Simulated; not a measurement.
# Relativistic treatment of LiPt

```
Li Pt
1.0
     2.74628    0.00000    0.00000
    -1.37314    2.37835    0.00000
     0.00000    0.00000    4.17047
Li Pt
1 1
Direct
  0.00000 0.00000 0.50000
  0.66667 0.33333 0.00000
```

Atoms are numbered in the order listed.

The cell is the one relaxed in the Materials Project (mp-11807), not relaxed further here; entries there can be hypothetical.

Spin polarisation is left out, and whether a magnetic state lies lower isn't shown here.

One fixed cell is solved with PBE by all-electron LAPW under different relativistic treatments. Pressure is positive in compression.

Numerical set-up: a Γ-centred 14×14×8 k mesh, Fermi–Dirac smearing of 0.03 eV, basis error target 0.5 meV/atom, no spin polarisation.

| setting | P (GPa) |
| --- | --- |
| scalar-relativistic | 2.46 |
| non-relativistic | 20.92 |
| with spin–orbit coupling | ? |
| scalar-relativistic, point nuclei | 2.44 |
| scalar-relativistic, inner shells corrected to Dirac | ? |

Question: Give the missing entry: row "scalar-relativistic, inner shells corrected to Dirac", column "P (GPa)".

Answer: 2.54.

Question: Fill in "P (GPa)" for the row "with spin–orbit coupling".

Answer: 1.98.

Time and hardware: 5 timed runs behind this (inputs of 2 atoms) needed 39 s to 5.5 min of wall time each (median 53 s), on one thread of Arm Neoverse V1 or Intel Xeon 6975P-C (Granite Rapids). The hosts were shared, so the times are rough. The program was a development build.
